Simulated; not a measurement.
The system is ScGa3.

```
Ga Sc
1.0
     4.09500    0.00000    0.00000
     0.00000    4.09500    0.00000
     0.00000    0.00000    4.09500
Ga Sc
3 1
Direct
  0.50000 0.50000 0.00000
  0.50000 0.00000 0.50000
  0.00000 0.50000 0.50000
  0.00000 0.00000 0.00000
```

| Property | Result |
| --- | --- |
| Program | unnamed code |
| Task | relaxation of cell and atoms |
| Functional | PBEsol |
| Potentials or basis | built-in PAW |
| Cutoff | 420 eV (not typed: the program's choice for these potentials) |
| k mesh | 7 × 7 × 7 |
| Occupations | fermi-dirac, width 0.05 eV |
| Spin | no spin polarisation |

At the start: volume 17.17 Å³/atom.

Problem. Where does the relaxation end?

Solution. It ends after 5 steps and the volume is 16.54 Å³/atom (-3.6 %); space group Pm-3m (No. 221, to 0.05 Å).

Step by step:
```
step  energy change (eV)  largest force (eV/Å)  volume (Å³)
   1              0.0000                0.0000        68.67
   2             -0.0188                0.0000        65.19
   3             -0.0221                0.0000        66.26
   4             -0.0222                0.0000        66.17
   5             -0.0215                0.0000        66.17
```

Final structure:
```xyz
4
Lattice="4.0446 0.0000 0.0000 0.0000 4.0446 0.0000 0.0000 0.0000 4.0446" Properties=species:S:1:pos:R:3 pbc="T T T"
Ga    2.0223    2.0223    0.0000
Ga    2.0223    0.0000    2.0223
Ga    0.0000    2.0223    2.0223
Sc    0.0000    0.0000    0.0000
```

Caveat: the plane-wave basis is chosen anew once the cell has moved, so the energies of steps on either side of that aren't comparable; the PAW data sets come from PBE, with cores solved anew for the run's functional, which leaves a small shift of forces and pressure.

Time and hardware: the PBEsol cell relaxation behind this (4 atoms in its input) needed 3.3 s of wall time on 2 threads of AMD EPYC 9R45 (Zen 5), with a peak memory of 0.45 GiB. Launch command: `dft run input.yaml --threads 2 --pin off --max-ram 5632MiB --backend cpu --events-out ev --progress --plain --runs-dir out`. The host was shared with other jobs. The program was a development build.
